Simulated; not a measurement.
## Ni: the effect of functional

Crystal: Ni.

```
Ni
1.0
    -1.37443    1.37443    1.37443
     1.37443   -1.37443    1.37443
     1.37443    1.37443   -1.37443
Ni
1
Direct
  0.00000 0.00000 0.00000
```

This isn't the form of Ni at room conditions, which is fcc.

The cell isn't the ideal one: volume scaled by 0.98.

Alike in all runs:

```yaml
Program: an electronic-structure code
Task: single point
Potentials_or_basis: all-electron LAPW, scalar-relativistic
Cutoff: 344 eV (chosen from the basis error)
Basis_error_allowed: 0.001 eV/atom
k_mesh: 13 × 13 × 13
Occupations: fermi-dirac, width 0.05 eV
Spin: collinear spin, ferromagnetic start
Starting_moments: "[1.0] μB"
```

| functional | pressure (GPa) | moment (μB) |
| --- | --- | --- |
| LDA | ? | ? |
| PBEsol | 2.0 | 0.58 |
| r2SCAN | 4.2 | 0.65 |

**Question.** What does the run with functional LDA give?

**Answer.** Pressure -6.4 GPa; moment 0.51 μB.

Wall times: LDA single point, 6.2 s on 2 threads of Arm Neoverse V2; PBEsol single point, 9.5 s on 2 threads of Arm Neoverse V1; r2SCAN single point, 15 s on 2 threads of Arm Neoverse V2. Each time covers all that its run computed. The hosts were shared with other jobs. The program was a development build.
